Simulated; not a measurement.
# ZrS: further runs on the relaxed cell

One table from this session's results is given with a row withheld; the runs are named, their logs left out.

Method: DFT PBE, scalar-relativistic, plane waves, PAW.

### Starting point

It takes space group P4/nmm (No. 129, tetragonal). The conventional cell has a = 3.607 Å, b = 3.607 Å, c = 5.530 Å, α = 90.00°, β = 90.00°, γ = 90.00°. Zr (site symmetry 4mm) has 6 S at 2.62 to 2.85 Å as nearest neighbours. S (site symmetry 4mm) has 6 Zr at 2.62 to 2.85 Å as nearest neighbours.

Coordinates:

```cif
data_structure
_symmetry_space_group_name_H-M 'P 1'
_symmetry_Int_Tables_number 1
_cell_length_a 3.6067
_cell_length_b 3.6067
_cell_length_c 5.5305
_cell_angle_alpha 90.000
_cell_angle_beta 90.000
_cell_angle_gamma 90.000
_cell_volume 71.94
loop_
_atom_site_label
_atom_site_type_symbol
_atom_site_fract_x
_atom_site_fract_y
_atom_site_fract_z
_atom_site_occupancy
Zr1 Zr 0.00000 0.50000 0.18774 1
Zr2 Zr 0.50000 0.00000 0.81226 1
S1 S 0.00000 0.50000 0.70323 1
S2 S 0.50000 0.00000 0.29677 1
```

It is the result of an earlier relaxation at this level (volume 17.99 Å³/atom; gap on the mesh: none (metal)).

The first run:

input.yaml reads:

```yaml
crystal:
  lattice:
    - [3.6067489125, 0.0, 0.0]
    - [0.0, 3.6067489125, 0.0]
    - [0.0, 0.0, 5.5304729999]
  atoms:
    - { symbol: Zr, position: [0.0, 0.5, 0.1877397062] }
    - { symbol: Zr, position: [0.5, 0.0, 0.8122602938] }
    - { symbol: S, position: [0.0, 0.5, 0.7032282074] }
    - { symbol: S, position: [0.5, 0.0, 0.2967717926] }
basis:
  ecutwfc: 500
kpoints:
  mp_grid: { grid: [12, 12, 8] }
  band_path:
    path:
      - [[0.0, 0.0, 0.0], [0.0, 0.5, 0.0], [0.5, 0.5, 0.0], [0.0, 0.0, 0.0], [0.0, 0.0, 0.5], [0.0, 0.5, 0.5], [0.5, 0.5, 0.5], [0.0, 0.0, 0.5]]
      - [[0.0, 0.5, 0.0], [0.0, 0.5, 0.5]]
      - [[0.5, 0.5, 0.0], [0.5, 0.5, 0.5]]
    npoints: 14
hamiltonian:
  xc: r2scan
scf:
  occupations: { method: gaussian, width: 0.1 }
output:
  forces: true
  stress: true
  eigenvalues: true
  populations: true
  dos: { projected: true, de: 0.02, nscf_kmesh: { grid: [18, 18, 12] } }
  bader: true
```

Among the steps run: The same geometry with r2SCAN; Level of theory: PBE with spin-orbit coupling; The same geometry with PBEsol.

One of the session's tables, all rows but one given; the rest of the session is left out.

```
                       level  pressure (GPa)
                         PBE             0.0
                      r2SCAN               ?
PBE with spin-orbit coupling             0.0
                      PBEsol            -4.9
```

Q: Estimate the row for r2SCAN from the others.

As computed: pressure (GPa): -0.1. In the column «pressure (GPa)» it lies between PBEsol (-4.9) and PBE (0.0).

All at the geometry relaxed with the first.

Cost: 6 of the runs behind this (inputs of 4 atoms) took 23 s to 2.4 min of wall time each (median 78 s), on one thread (processor not recorded). Among them: PBE cell relaxation, 23 s; PBEsol single point, 51 s; PBE+D3(BJ) cell relaxation, 79 s; r2SCAN single point, 1.7 min; PBE single point with spin-orbit coupling, 2.4 min. Each time covers all that its run computed. The program was a development build.
